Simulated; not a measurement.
**Calculated gradients around a point defect for Cu2O with Mg replacing Cu**

Defect: Mg replacing Cu, cell charge +1, 48 atoms; a supercell of Cu2O (cuprite type, Pn-3m) built from a COD entry (the entry's cell lengths or inner coordinates differ somewhat from later room-temperature determinations), with all atoms left at the host's positions.

```yaml
crystal:
  lattice:
    - [8.52000, 0.00000, 0.00000]
    - [0.00000, 8.52000, 0.00000]
    - [0.00000, 0.00000, 8.52000]
  atoms:
    - { symbol: Mg, position: [0.12500, 0.12500, 0.12500] }
    - { symbol: Cu, position: [0.12500, 0.12500, 0.62500] }
    - { symbol: Cu, position: [0.12500, 0.62500, 0.12500] }
    - { symbol: Cu, position: [0.12500, 0.62500, 0.62500] }
    - { symbol: Cu, position: [0.62500, 0.12500, 0.12500] }
    - { symbol: Cu, position: [0.62500, 0.12500, 0.62500] }
    - { symbol: Cu, position: [0.62500, 0.62500, 0.12500] }
    - { symbol: Cu, position: [0.62500, 0.62500, 0.62500] }
    - { symbol: Cu, position: [0.12500, 0.37500, 0.37500] }
    - { symbol: Cu, position: [0.12500, 0.37500, 0.87500] }
    - { symbol: Cu, position: [0.12500, 0.87500, 0.37500] }
    - { symbol: Cu, position: [0.12500, 0.87500, 0.87500] }
    - { symbol: Cu, position: [0.62500, 0.37500, 0.37500] }
    - { symbol: Cu, position: [0.62500, 0.37500, 0.87500] }
    - { symbol: Cu, position: [0.62500, 0.87500, 0.37500] }
    - { symbol: Cu, position: [0.62500, 0.87500, 0.87500] }
    - { symbol: Cu, position: [0.37500, 0.37500, 0.12500] }
    - { symbol: Cu, position: [0.37500, 0.37500, 0.62500] }
    - { symbol: Cu, position: [0.37500, 0.87500, 0.12500] }
    - { symbol: Cu, position: [0.37500, 0.87500, 0.62500] }
    - { symbol: Cu, position: [0.87500, 0.37500, 0.12500] }
    - { symbol: Cu, position: [0.87500, 0.37500, 0.62500] }
    - { symbol: Cu, position: [0.87500, 0.87500, 0.12500] }
    - { symbol: Cu, position: [0.87500, 0.87500, 0.62500] }
    - { symbol: Cu, position: [0.37500, 0.12500, 0.37500] }
    - { symbol: Cu, position: [0.37500, 0.12500, 0.87500] }
    - { symbol: Cu, position: [0.37500, 0.62500, 0.37500] }
    - { symbol: Cu, position: [0.37500, 0.62500, 0.87500] }
    - { symbol: Cu, position: [0.87500, 0.12500, 0.37500] }
    - { symbol: Cu, position: [0.87500, 0.12500, 0.87500] }
    - { symbol: Cu, position: [0.87500, 0.62500, 0.37500] }
    - { symbol: Cu, position: [0.87500, 0.62500, 0.87500] }
    - { symbol: O, position: [0.00000, 0.00000, 0.00000] }
    - { symbol: O, position: [0.00000, 0.00000, 0.50000] }
    - { symbol: O, position: [0.00000, 0.50000, 0.00000] }
    - { symbol: O, position: [0.00000, 0.50000, 0.50000] }
    - { symbol: O, position: [0.50000, 0.00000, 0.00000] }
    - { symbol: O, position: [0.50000, 0.00000, 0.50000] }
    - { symbol: O, position: [0.50000, 0.50000, 0.00000] }
    - { symbol: O, position: [0.50000, 0.50000, 0.50000] }
    - { symbol: O, position: [0.25000, 0.25000, 0.25000] }
    - { symbol: O, position: [0.25000, 0.25000, 0.75000] }
    - { symbol: O, position: [0.25000, 0.75000, 0.25000] }
    - { symbol: O, position: [0.25000, 0.75000, 0.75000] }
    - { symbol: O, position: [0.75000, 0.25000, 0.25000] }
    - { symbol: O, position: [0.75000, 0.25000, 0.75000] }
    - { symbol: O, position: [0.75000, 0.75000, 0.25000] }
    - { symbol: O, position: [0.75000, 0.75000, 0.75000] }
```

Atoms are numbered from 1 in the order listed; like atoms form one site, named after its first atom.

The defect sits at fractional position (0.1250, 0.1250, 0.1250).

Level of theory: DFT, PBE, plane waves and PAW, scalar-relativistic, 420 eV cutoff, Γ-centred 2×2×2 k-points, Fermi–Dirac smearing 0.01 eV, cell charge +1.

V_zz is the principal component of the electric field gradient with the largest magnitude, η = (V_xx − V_yy)/V_zz and C_Q = eQV_zz/h.

Moments used: Q(25Mg) = 199.4 mb; Q(17O) = -25.58 mb; Q(63Cu) = -220.0 mb.

The last gradient column comes from a run on the pure host: its own cell of 6 atoms at the same lattice, PBE, 8×8×8 k-points, atoms as given. Small differences can come from the two k-meshes. Its pressure is 3 GPa.

**Question.** List the sites by distance from the defect with their parameters.

**Answer.** The run is not spin-polarised.

```tsv
site	atoms alike	distance (Å)	to the next image (Å)	V_zz (10²¹ V/m²)	η	C_Q (MHz)	V_zz (η) in the pure host
Mg	1	0.00	8.52	-7.36	0.00	-35.5	Cu -5.30 (0.00)
O33	2	1.84	7.61	-4.60	0.00	2.85	0.00
Cu9	6	3.01	6.74	-5.42	0.08	28.9	-5.30 (0.00)
Cu10	6	3.01	6.74	-4.90	0.84	26.1	-5.30 (0.00)
O34	6	3.53	5.53	0.94	0.27	-0.583	0.00
Cu2	3	4.26	4.26	-5.42	0.10	28.9	-5.30 (0.00)
O36	6	4.64	6.30	-0.16	0.40	0.098	0.00
Cu13	6	5.22	5.22	-5.27	0.01	28.0	-5.30 (0.00)
Cu14	6	5.22	5.22	-5.26	0.08	28.0	-5.30 (0.00)
O40	2	5.53	6.98	<0.005	–	≈0	0.00
Cu4	3	6.02	6.02	-5.36	0.15	28.5	-5.30 (0.00)
Cu8	1	7.38	7.38	-5.31	0.00	28.3	-5.30 (0.00)
```

Against the pure host, among the host's own atoms, the gradient tensor moves most on O33 at 1.84 Å, by 4.60 along its most changed direction (V_zz from 0.00 to -4.60); on Cu8, the farthest listed (7.38 Å), it moves by 0.01.

The impurity has 2 O at 1.84 Å, angle 180°.

The defect repeats with the cell of 48 atoms, so it feels its images. Cu2, Cu13, Cu14, Cu4 and Cu8 lie about as near to a second image as to the first, so V_zz and η there (zeros too) aren't those beside a lone defect. A uniform background compensates the cell's charge. Semilocal functionals underestimate gradients at Cu(I) with two or three neighbours, in Cu₂O by a fifth to nearly a half. With a gap of 0.5 eV on this mesh, small gradients can still move by 0.1 × 10²¹ V/m² or more as the k-mesh gets denser. The neighbours have not yet relaxed around the defect (largest force 0.61 eV/Å), and relaxing can change the values around it severalfold.

Of two timed runs behind this (inputs of 6 to 48 atoms), the shorter needed 24 s of wall time and the longer 34 s, on 1 to 4 threads of AMD EPYC 7B13 (Zen 3) or Arm Neoverse N1. Launch command of the longer: `dft run input.yaml --threads 4 --pin off --max-ram 8192MiB --backend cpu --events-out ev --progress --plain --runs-dir out`. The machines were shared, and the program was a development build.
